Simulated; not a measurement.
FeNi (P4/mmm): parallel moments on spinors

Theory: DFT, LDA, all-electron LAPW, scalar-relativistic.

Command: `dft run input.yaml --threads 2 --pin off --max-ram 4096MiB --backend cpu --events-out ev --progress --plain --runs-dir out`

```yaml
crystal:
  lattice:
    - [2.533, 0.0, 0.0]
    - [0.0, 2.533, 0.0]
    - [0.0, 0.0, 3.582]
  atoms:
    - { symbol: Fe, position: [0.0, 0.0, 0.0], spin: 2.6, spin_axis: [0.0, 0.0, 1.0] }
    - { symbol: Ni, position: [0.5, 0.5, 0.5], spin: 0.7, spin_axis: [0.0, 0.0, 1.0] }
magnetization:
  noncollinear: true
kpoints:
  mp_grid: { grid: [15, 15, 11] }
scf:
  occupations: { method: fermi_dirac, width: 0.08 }
  lower_state_search: "off"
hamiltonian:
  xc: lda
  pseudopotentials: { kind: all_electron, lapw: { basis_error: 0.0005 } }
output:
  eigenvalues: false
```

Log:

```
settings of this run that can trade accuracy for cost: output.eigenvalues: false. Do not mix this run's numbers with those of runs without the same settings; the input reference describes each key
LAPW: plane waves up to 9.179 Å⁻¹, error target 5.0e-4 eV per atom; small_component_spin mean_spin; Fe in spheres of 1.266 Å, 16 of its electrons in bands, Dirac shells []; Ni in spheres of 1.266 Å, 18 of its electrons in bands, Dirac shells [] (how accurate: hamiltonian.pseudopotentials.lapw.basis_error, Limitations)
Engine: dft
Pseudopotentials: kind: all_electron
Pseudopotential: Fe, LAPW, valence charge 16, lapw/all_electron/scalar/gaussian/Fe, Koelling and Harmon's equation, gaussian nucleus
Pseudopotential: Ni, LAPW, valence charge 18, lapw/all_electron/scalar/gaussian/Ni, Koelling and Harmon's equation, gaussian nucleus
Functional definition: SPW92
  exchange = slater_x
  correlation = pw_c
Crystal: 2 atoms, lattice volume = 22.982 Å³
Basis set: ecut = 320.97734543143713 eV, 319 PW (Γ), exchange–correlation at level 2
Bands: 42, of which v1, the nominal top of the filled ones, is band 34 counted from 1 (33 counted from 0)
Symmetry: 16 space group operations + 16 with time reversal
Moments: of one size on atoms that these operations exchange, one fixing the others by the rotation that the starting moments gave each, and all in one plane where the starting moments lie in one or along one axis (crystal.symmetry.detect: false holds none)
k-points: 216 of 2475
Non-local potential: Fe, projectors of the file, none
Non-local potential: Ni, projectors of the file, none
Initial density: superposition of atomic densities (chi_scale 0.1, normalization cell)
Starting moments: Σ|m| = 3.3 μB on 2 of 2 sites
Initial wavefunctions: plane waves of lowest kinetic energy (no species holds an atomic orbital)
Functional: x = slater, c = lda
iter 1 solved again at ethr=1.55e-3 eV; its pass at ethr=1.00e-1 eV (dr2=5.26e-1 eV) is discarded
SCF iter   1: F=—  HF=-75890.292306 eV  |F-HF|=—  |Δ(HF+E_count)|=         —  Δρ=3.64e-2  dr2=5.26e-1  dr2_m=2.71e-2  ethr=1.55e-3  |M|=3.13e0 ∫|m|=3.21e0 μB  β_m=0.30  ⟨swp⟩=2.0  Hψ=65046  notcnv=0
preconditioner: auto → none  [metal: Δε(μ)=0.007 eV  Ē_g=6.148 eV  σ=0.080 eV  W_gap=0.02  n_scr=6 (ndim 8)  ℏωp=32.9 eV  f_vac=0.000  D(μ)=1.78/eV (n_scr^D=20)  sad-step TF]
[...]
the basis was enlarged: its passes take 11.1 MiB over the memory plan, 2 of 2 planned eigensolver slots
[...]
SCF iter  15: F=—  HF=-75890.214002 eV  |F-HF|=—  |Δ(HF+E_count)|=   9.50e-7  Δρ=8.31e-6  dr2=7.13e-9  dr2_m=3.64e-9  ethr=2.94e-9  |M|=3.23e0 ∫|m|=3.43e0 μB  β_m=0.73  ⟨swp⟩=2.3  Hψ=26511  notcnv=0
SCF iter  16: F=—  HF=-75890.214002 eV  |F-HF|=—  |Δ(HF+E_count)|=   5.44e-8  Δρ=1.73e-5  dr2=1.30e-7  dr2_m=7.08e-9  ethr=2.10e-11  |M|=3.23e0 ∫|m|=3.43e0 μB  β_m=0.73  ⟨swp⟩=3.0  Hψ=27911  notcnv=0
SCF iter  17: F=-75890.214002 eV  HF=-75890.214002 eV  |F-HF|=1.28e-8  |Δ(HF+E_count)|=   3.85e-8  Δρ=2.90e-6  dr2=4.63e-9  dr2_m=1.14e-10  ethr=2.10e-11  |M|=3.23e0 ∫|m|=3.43e0 μB  ⟨swp⟩=2.2  Hψ=26504  notcnv=0
SCF 1 converged in 17 iterations: F = -75890.214002 eV  dr2 = 4.63e-9
SCF converged after 17 iterations
Magnetization: |M| = 3.2337 μB,  M = (-0.0000, +0.0000, +3.2337) μB
Absolute magnetization: 3.4317 μB (∫|m|)
  site 0: m = (-0.0000, +0.0000, +2.6311) μB, |m| = 2.6311 μB  (R = 1.27 Å)
  site 1: m = (-0.0000, +0.0000, +0.6493) μB, |m| = 0.6493 μB  (R = 1.27 Å)
Free energy (F): -75890.214002 eV
Harris-Foulkes:  -75890.214002 eV  (|F-HF|=1.28e-8)
Internal energy: -75890.184447 eV  (E = F + TS)
E sigma→0 (E₀):  -75890.199224 eV
Entropy (-TS):   -0.029555 eV (-14.777 meV/atom)
Fermi energy:    17.477613 eV
--- Per-component energies (eV) ---
  E_band       = -520.235310
  E_kinetic    = 76986.310616
  E_xc         = -3123.487443
  E_electrostatic = -149753.007619  (all electrons and nuclei)
  E_smearing   = -0.029555  (= −TS)
  E_closure    = 0.000000  (closes the sum)
  E_atoms      = -75871.839046  (free atoms, spherical and without spin; not in F)
  Σ components = -75890.214002   (vs F -75890.214002, Δ=0.00e0)
  Basis errors (estimates in eV, not in F): energy 1.0e-4 per atom: plane waves 8.0e-5 (5.8e-5 summed), levels above the bands 7.3e-36, relativity 3.0e-9, radial functions 2.2e-5, core shells 2.4e-9; eigenvalues (radial functions only) 6.9e-7; not estimated: angular momenta, meshes, grids; target (lapw.basis_error) 5.0e-4; muffin-tin radii Fe 1.266 Å, Ni 1.266 Å
settings of this run that can trade accuracy for cost: output.eigenvalues: false. Do not mix this run's numbers with those of runs without the same settings; the input reference describes each key
```

Site moments (μB): Fe1 (0.00, 0.00, 2.63); Ni2 (0.00, 0.00, 0.65). Cell moment 3.23 μB.

The runs typed with the search for lower states off end where their start leads. None of this fixes the real material's magnetic order: only patterns that fit the cell were computed, at zero temperature, with a functional that can overstate moments.

It took 6.9 min on 2 threads of Arm Neoverse V1, with other jobs on the host, peak memory 1.3 GiB.
